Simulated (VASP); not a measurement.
# SrH4N2 (I4_1/amd) in VASP: single point with PBE

Aim: the single point of SrH4N2 with PBE.

Everything below comes from runs of VASP 6.6.1. Logs are shortened: lines on timing, memory, paths and dates and some standing lists are left out, and cuts for length are marked.

### 1 The undisturbed crystal

It takes space group I4_1/amd (No. 141, tetragonal). Conventional cell: a = 5.451 Å, b = 5.451 Å, c = 10.910 Å, α = 90.00°, β = 90.00°, γ = 90.00°. Sr (site symmetry -4m2) is surrounded by 6 N at 2.62 to 2.73 Å and 8 H at 2.91 Å. Around H (site symmetry m) lie 1 N at 1.09 Å. Around N (site symmetry 2mm) lie 2 H at 1.09 Å.

### 2 Single point, PBE (ions relaxed at fixed cell)

INCAR reads:

```
PREC = Accurate
ENCUT = 520
EDIFF = 1E-7
ISMEAR = -1
SIGMA = 0.02
LREAL = False
LASPH = True
NELM = 100
ALGO = Fast
ISIF = 2
LWAVE = False
LCHARG = True
GGA = PE
LELF = True
LVHAR = True
NBANDS = 37
```

KPOINTS reads:

```
Automatic mesh
0
Gamma
  7 7 7
```

POSCAR reads:

```
SrH4N2
1.0
   -2.7255000000      2.7255000000      5.4550000000
    2.7255000000     -2.7255000000      5.4550000000
    2.7255000000      2.7255000000     -5.4550000000
Sr H N
2 8 4
Direct
    0.0000000000      0.0000000000      0.0000000000
    0.7500000000      0.2500000000      0.5000000000
    0.8511411650      0.7027624232      0.1483787418
    0.4527624232      0.8043836814      0.3516212582
    0.5543836814      0.7027624232      0.8516212582
    0.4527624232      0.1011411650      0.6483787418
    0.8988588350      0.5472375768      0.3516212582
    0.2972375768      0.1488588350      0.8516212582
    0.1956163186      0.5472375768      0.6483787418
    0.2972375768      0.4456163186      0.1483787418
    0.2388399062      0.2388399062      0.0000000000
    0.9888399062      0.4888399062      0.5000000000
    0.5111600938      0.0111600938      0.5000000000
    0.7611600938      0.7611600938      0.0000000000
```

Potentials or basis: VASP PAW PBE potentials, release 64 (Sr_sv, H, N).

Command:

```console
$ cat potpaw_PBE.64/Sr_sv/POTCAR potpaw_PBE.64/H/POTCAR potpaw_PBE.64/N/POTCAR > POTCAR
$ mpirun -np 1 vasp_std > vasp.out
```

OUTCAR:

```text
PREC = Accurate
   ENCUT = 520
   EDIFF = 1E-7
   ISMEAR = -1
   LREAL = False
   LASPH = True
   NELM = 100
   ISIF = 2
   GGA = PE

 ion  position               nearest neighbor table
   1  0.000  0.000  0.000-  11 2.61  14 2.61  12 2.73  13 2.73  13 2.73  12 2.73   9 2.89   7 2.89
                             6 2.89   7 2.89   4 2.89   9 2.89   6 2.89   4 2.89   2 3.86   2 3.86
   2  0.750  0.250  0.500-  12 2.61  13 2.61  14 2.73  11 2.73  14 2.73  11 2.73   8 2.89  10 2.89
                             3 2.89   8 2.89   5 2.89   3 2.89   5 2.89  10 2.89   1 3.86   1 3.86
   3  0.851  0.703  0.148-  14 1.03   2 2.89   2 2.89
   4  0.453  0.804  0.352-  13 1.03   1 2.89   1 2.89
   5  0.554  0.703  0.852-  14 1.03   2 2.89   2 2.89
   6  0.453  0.101  0.648-  13 1.03   1 2.89   1 2.89
   7  0.899  0.547  0.352-  12 1.03   1 2.89   1 2.89
   8  0.297  0.149  0.852-  11 1.03   2 2.89   2 2.89
   9  0.196  0.547  0.648-  12 1.03   1 2.89   1 2.89
  10  0.297  0.446  0.148-  11 1.03   2 2.89   2 2.89
  11  0.239  0.239  0.000-   8 1.03  10 1.03   1 2.61   2 2.73   2 2.73
  12  0.989  0.489  0.500-   7 1.03   9 1.03   2 2.61   1 2.73   1 2.73
  13  0.511  0.011  0.500-   4 1.03   6 1.03   2 2.61   1 2.73   1 2.73
  14  0.761  0.761  0.000-   3 1.03   5 1.03   1 2.61   2 2.73   2 2.73

  LATTYP: Found a body centered tetragonal cell.
 ALAT       =     5.4510000000
 C/A-ratio  =     2.0014676206

  Lattice vectors:

 A1 = (  -2.7255000000,   2.7255000000,   5.4550000000)
 A2 = (   2.7255000000,  -2.7255000000,   5.4550000000)
 A3 = (   2.7255000000,   2.7255000000,  -5.4550000000)

Analysis of symmetry for initial positions (statically):
=====================================================================
 Subroutine PRICEL returns:
 Original cell was already a primitive cell.

 Routine SETGRP: Setting up the symmetry group for a
 body centered tetragonal supercell.

 Subroutine GETGRP returns: Found 16 space group operations
 (whereof  8 operations were pure point group operations)
 out of a pool of 16 trial point group operations.

The static configuration has the point symmetry D_2d.
 The point group associated with its full space group is D_4h.

Analysis of symmetry for dynamics (positions and initial velocities):
=====================================================================
 Subroutine PRICEL returns:
 Original cell was already a primitive cell.

 Routine SETGRP: Setting up the symmetry group for a
 body centered tetragonal supercell.

 Subroutine GETGRP returns: Found 16 space group operations
 (whereof  8 operations were pure point group operations)
 out of a pool of 16 trial point group operations.

The dynamic configuration has the point symmetry D_2d.
 The point group associated with its full space group is D_4h.

 Subroutine INISYM returns: Found 16 space group operations
 (whereof  8 operations are pure point group operations),
 and found     1 'primitive' translations

----------------------------------------------------------------------------------------

                                     Primitive cell

  volume of cell :     162.0866

  direct lattice vectors                    reciprocal lattice vectors
    -2.725500000  2.725500000  5.455000000     0.000000000  0.183452578  0.091659028
     2.725500000 -2.725500000  5.455000000     0.183452578  0.000000000  0.091659028
     2.725500000  2.725500000 -5.455000000     0.183452578  0.183452578  0.000000000

  length of vectors
     6.679350680  6.679350680  6.679350680     0.205076146  0.205076146  0.259441123

  position of ions in fractional coordinates (direct lattice)
     0.000000000  0.000000000  0.000000000
     0.750000000  0.250000000  0.500000000
     0.851141165  0.702762423  0.148378742
     0.452762423  0.804383681  0.351621258
     0.554383681  0.702762423  0.851621258
     0.452762423  0.101141165  0.648378742
     0.898858835  0.547237577  0.351621258
     0.297237577  0.148858835  0.851621258
     0.195616319  0.547237577  0.648378742
     0.297237577  0.445616319  0.148378742
     0.238839906  0.238839906  0.000000000
     0.988839906  0.488839906  0.500000000
     0.511160094  0.011160094  0.500000000
[... 31 lines left out ...]
     0.026207511  0.000000000  0.013094147     0.000000000  0.142857143 -0.000000000
     0.026207511  0.026207511  0.000000000     0.000000000  0.000000000  0.142857143

  Length of vectors
     0.029296592  0.029296592  0.037063018

  Shift w.r.t. Gamma in fractional coordinates (k-lattice)
     0.000000000  0.000000000  0.000000000

 Subroutine IBZKPT returns following result:
 ===========================================

 Found     40 irreducible k-points:

 Following reciprocal coordinates:
            Coordinates               Weight
  0.000000  0.000000  0.000000      1.000000
  0.142857 -0.000000  0.000000      8.000000
  0.285714  0.000000  0.000000      8.000000
  0.428571  0.000000  0.000000      8.000000
  0.142857  0.142857  0.000000      8.000000
  0.285714  0.142857  0.000000     16.000000
[... 16 lines left out ...]
 -0.142857  0.285714  0.142857      8.000000
 -0.428571  0.428571  0.142857      8.000000
 [... further k-points ...]
   k-points           NKPTS =     40   k-points in BZ     NKDIM =     40   number of bands    NBANDS=     37
   number of dos      NEDOS =    301   number of ions     NIONS =     14
   total plane-waves  NPLWV = 125000
   dimension x,y,z NGX =    50 NGY =   50 NGZ =   50
   dimension x,y,z NGXF=   100 NGYF=  100 NGZF=  100
   ions per type =               2   8   4
   NGX,Y,Z   is equivalent  to a cutoff of  12.44, 12.44, 12.44 a.u.
   NGXF,Y,Z  is equivalent  to a cutoff of  24.89, 24.89, 24.89 a.u.
 SYSTEM =  unknown system
   PREC   = accura    normal or accurate (medium, high low for compatibility)
   ISTART =      0    job   : 0-new  1-cont  2-samecut
   ICHARG =      2    charge: 1-file 2-atom 10-const
   ISPIN  =      1    spin polarized calculation?
   LNONCOLLINEAR =      F non collinear calculations
   LSORBIT =      F    spin-orbit coupling
   LASPH  =      T    aspherical Exc in radial PAW
   ENCUT  =  520.0 eV  38.22 Ry    6.18 a.u.  12.42 12.42 12.42*2*pi/ulx,y,z
   NELM   =    100;   NELMIN=  2; NELMDL= -5     # of ELM steps
   EDIFF  = 0.1E-06   stopping-criterion for ELM
   LREAL  =      F    real-space projection
   EDIFFG = 0.1E-05   stopping-criterion for IOM
   NSW    =      0    number of steps for IOM
   IBRION =     -1    ionic relax: 0-MD 1-quasi-New 2-CG
   NFREE  =      0    steps in history (QN), initial steepest desc. (CG)
   ISIF   =      2    stress and relaxation
   ISYM   =      2    0-nonsym 1-usesym 2-fastsym
   POTIM  = 0.5000    time-step for ionic-motion
   TEBEG  =    0.0;   TEEND  =   0.0 temperature during run
   PSTRESS=    0.0 pullay stress
   NELECT =      48.0000    total number of electrons
   NUPDOWN=      -1.0000    fix difference up-down
   EMIN   =  10.00;   EMAX   =-10.00  energy-range for DOS
   EFERMI =   0.00;   METHOD = LEGACY
   ISMEAR =    -1;   SIGMA  =   0.02  broadening in eV -4-tet -1-fermi 0-gaus
   EFERMI_NEDOS =   21; number of points for ismear=-14 and -15
   IALGO  =     68    algorithm
   IMIX   =      4    mixing-type and parameters
     AMIX     =   0.40;   BMIX     =  1.00
     AMIX_MAG =   1.60;   BMIX_MAG =  1.00
  volume/ion in A,a.u.               =      11.58        78.13
  Fermi-wavevector in a.u.,A,eV,Ry     =   1.091205  2.062078 16.200832  1.190728
  Thomas-Fermi vector in A             =   2.227445
   LORBIT       =      0    0 simple, 1 ext, 2 COOP (PROOUT), +10 PAW based schemes
   GGA     = PE    functional components
   LHFCALC =     F    Hartree Fock is set to
   AEXX    =    0.0000 exact exchange contribution
   IVDW    =     0    specifies the selected vdW correction
   LEPSILON=     F    determine dielectric tensor
   LRPA    =     F    only Hartree local field effects (RPA)
 non-spin polarized calculation
 RMM-DIIS sequential band-by-band and
  energy-cutoff  :      520.00
  volume of cell :      162.09
 maximum number of plane-waves:      4388
 NGX is ok and might be reduce to    50
   NGX = 25   NGY = 25   NGZ = 25

 number of electron      48.0000001 magnetization

 Free energy of the ion-electron system (eV)
  ---------------------------------------------------
  ext. energy  EPLUGINS =         0.00000000
  ---------------------------------------------------
  free energy    TOTEN  =       -71.75999942 eV

  energy without entropy =      -71.75999942  energy(sigma->0) =      -71.75999942

 E-fermi :   0.5237     XC(G=0):  -8.1214

 val. band max:        0.0424901672   @ k =  -0.4286  -0.4286   0.4286
 cond. band min:       2.4519195151   @ k =   0.0000   0.0000   0.0000
 fundamental gap:      2.4094293479
 Fermi energy:         0.5237056899

 k-point     1 :       0.0000    0.0000    0.0000
  band No.  band energies     occupation
      1     -32.8972      2.00000
      2     -32.8547      2.00000
      3     -15.3911      2.00000
      4     -15.2405      2.00000
      5     -15.0631      2.00000
      6     -15.0631      2.00000
[... 925 lines left out ...]
     35       8.4468      0.00000
     36       9.1318      0.00000

 [... further k-points ...]

 [bands above 36 left out]

------------------------ aborting loop because EDIFF is reached ----------------------------------------

  FORCE on cell =-STRESS in cart. coord.  units (eV):
  Direction    XX          YY          ZZ          XY          YZ          ZX
  --------------------------------------------------------------------------------------
  -------------------------------------------------------------------------------------
  Total        1.3975649      1.3975649      1.4703520      0.0000000     -0.0000000      0.0000000
  in kB       13.8145086     13.8145086     14.5339870      0.0000000     -0.0000000      0.0000000
  external PRESSURE =      14.0543347 kB  Pullay stress =       0.0000000 kB

 VOLUME and BASIS-vectors are now :
 -----------------------------------------------------------------------------
  energy-cutoff  :      520.00
  volume of cell :      162.09
      direct lattice vectors                 reciprocal lattice vectors
    -2.725500000  2.725500000  5.455000000     0.000000000  0.183452578  0.091659028
     2.725500000 -2.725500000  5.455000000     0.183452578  0.000000000  0.091659028
     2.725500000  2.725500000 -5.455000000     0.183452578  0.183452578  0.000000000

 POSITION                                       TOTAL-FORCE (eV/Angst)
 -----------------------------------------------------------------------------------
      0.00000      0.00000      0.00000         0.000000      0.000000      0.000000
      0.00000      2.72550      2.72750         0.000000      0.000000      0.000000
      0.00000      0.80881      7.66714         0.000000      0.022777      0.000196
      1.91669      0.00000      4.93964        -0.022777     -0.000000      0.000196
      2.72550      1.91669      2.21214         0.000000     -0.022777      0.000196
      0.80881      2.72550     -0.51536         0.022777      0.000000      0.000196
      0.00000      1.91669      5.97036         0.000000     -0.022777     -0.000196
      1.91669      2.72550     -2.21214        -0.022777      0.000000     -0.000196
      2.72550      0.80881      0.51536         0.000000      0.022777     -0.000196
      0.80881     -0.00000      3.24286         0.022777      0.000000     -0.000196
      0.00000      0.00000      2.60574         0.000000      0.000000      0.026999
      0.00000      2.72550      5.33324         0.000000      0.000000      0.026999
      0.00000      2.72550      0.12176         0.000000      0.000000     -0.026999
      0.00000      0.00000      8.30426         0.000000      0.000000     -0.026999
 -----------------------------------------------------------------------------------
    total drift:                                0.000000     -0.000000      0.000000

  FREE ENERGIE OF THE ION-ELECTRON SYSTEM (eV)
  ---------------------------------------------------
  free  energy   TOTEN  =       -71.7599994213 eV

  energy  without entropy=      -71.7599994213  energy(sigma->0) =      -71.75999942
```

Run time: 6.2 min. Hardware: 1 thread of Intel Xeon 6975P-C (Granite Rapids), shared host; peak memory 0.47 GiB.

What came out:

```yaml
Free_energy: -71.7600 eV
Pressure: 1.4 GPa
Largest_force: 0.027 eV/Å
Band_gap_on_the_k_mesh: 2.41 eV, indirect (least direct gap 2.57 eV)
```

Forces on the atoms (eV/Å):
```
Sr   0.000  0.000  0.000
Sr   0.000  0.000  0.000
H    0.000  0.023  0.000
H   -0.023  0.000  0.000
H    0.000 -0.023  0.000
H    0.023  0.000  0.000
H    0.000 -0.023  0.000
H   -0.023  0.000  0.000
H    0.000  0.023  0.000
H    0.023  0.000  0.000
N    0.000  0.000  0.027
N    0.000  0.000  0.027
N    0.000  0.000 -0.027
N    0.000  0.000 -0.027
```

Levels at points of the mesh, in eV from the valence-band top:
```tsv
k point	band 22	band 23	band 24	band 25	band 26	band 27
(0.00, 0.00, 0.00)	-0.31	-0.16	-0.16	2.41	4.64	5.76
```

Caveat: an odd mesh through Γ misses points on the zone boundary, where band edges often lie.
